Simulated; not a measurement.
PbZrO3 (Pm-3m) from a database of computed structures, relaxed with r2SCAN. Zr has 6 O at 2.08 Å; Pb has 12 O at 2.94 Å; O has 2 Zr at 2.08 Å and 4 Pb at 2.94 Å.

Space group Pm-3m (No. 221). a = 4.160 Å, b = 4.160 Å, c = 4.160 Å, α = 90.00°, β = 90.00°, γ = 90.00°
```tsv
atom	site	symmetry	x	y	z
Zr	1a	m-3m	0.0000	0.0000	0.0000
Pb	1b	m-3m	0.5000	0.5000	0.5000
O	3d	4/mm.m	0.5000	0.0000	0.0000
```

3 runs of the program on this cell differ in the functional (and in the settings that go with it). Levels are in eV from each run's valence top; v1 is the last filled band, c1 the first empty one.

Run A, mean stress +3.1 GPa (compression positive):
```tsv
point	v2	v1	c1	c2
Γ	-0.41	-0.41	3.73	3.73
X	-0.45	-0.06	2.39	3.77
M	-0.79	0.00	4.34	4.44
R	-0.02	-0.02	5.65	5.65
```

Run B, mean stress 0.0 GPa (compression positive):
```tsv
point	v2	v1	c1	c2
Γ	-0.45	-0.45	4.25	4.25
X	-0.49	-0.03	2.85	4.29
M	-0.83	0.00	4.83	4.90
R	-0.02	-0.02	6.15	6.15
```

Run C, mean stress -1.3 GPa (compression positive):
```tsv
point	v2	v1	c1	c2
Γ	-0.74	-0.74	5.80	5.80
X	-0.76	0.00	4.15	5.87
M	-1.21	-0.16	6.25	6.36
R	-0.19	-0.19	7.76	7.76
```

Question: Match the runs to PBE, r2SCAN, PBE0.

Answer: A is PBE, B is r2SCAN, C is PBE0. In order of the gap: PBE 2.39, r2SCAN 2.85, PBE0 4.15 eV. The stress vanishes for r2SCAN, which relaxed the cell.

No spin polarisation and no zero-point or thermal motion.

Spin-orbit coupling is left out; in compounds of Pb, Bi, Tl or Hg it can lower a gap by up to about 1 eV, split its edges or invert the bands.

The program warns that its thresholds are loose for a hybrid's stress.

The meshes of the hybrids are coarse, so their gaps aren't converged to the digits shown.

Wall times with 5 atoms in the input: PBE band structure, 1.4 s; r2SCAN single point, 1.9 s; PBE relaxation, 3.7 s; r2SCAN relaxation, 6.2 s; PBE0 single point, 28 s. They ran on 4 threads of Arm Neoverse V2. Launch command: `dft run input.yaml --threads 4 --pin off --max-ram 6451MiB --backend cpu --events-out ev --progress --plain --runs-dir out`. This isn't a like-for-like benchmark. The hosts were shared, so the times are rough. The program was a development build.
